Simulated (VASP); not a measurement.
Runs of VASP 6.6.1 on AlAs. It takes space group F-43m (No. 216, cubic). Conventional cell: a = 5.661 Å, b = 5.661 Å, c = 5.661 Å, α = 90.00°, β = 90.00°, γ = 90.00°. As (site symmetry -43m) has 4 Al at 2.45 Å as nearest neighbours. Around Al (site symmetry -43m) lie 4 As at 2.45 Å. 

```csv
task,level,spin,screening parameter,exchange at q = 0,gap on the mesh (eV),pressure (GPa)
band structure,HSE06,off,0.2 1/A,-,2.10,0.7
single point,HSE06,"SOC, no magnetisation",0.2 1/A,-,-,0.7
band structure,HSE03,off,-,-,1.93,0.9
band structure,PBE0,off,-,truncated,(b),(a)
```

Alike in all rows: potentials or basis VASP PAW PBE potentials, release 64 (As, Al); cell as given; k mesh 6 × 6 × 6; cutoff (eV) 520; smearing gaussian 0.02 eV.

Q: Estimate the missing entries.

A: (a) 0.6; (b) 2.75.

Caveats: the PAW data sets were made with another functional, which shifts forces and pressure a little.

A k mesh can miss the band edges, and rows without SOC leave out spin-orbit coupling on As.

Timing: 4 timed runs behind this (inputs of 2 atoms) took 9.6 to 12 min of wall time each, on 4 MPI ranks of Intel Xeon Platinum 8488C (Sapphire Rapids). The hosts were shared, so the times are rough.
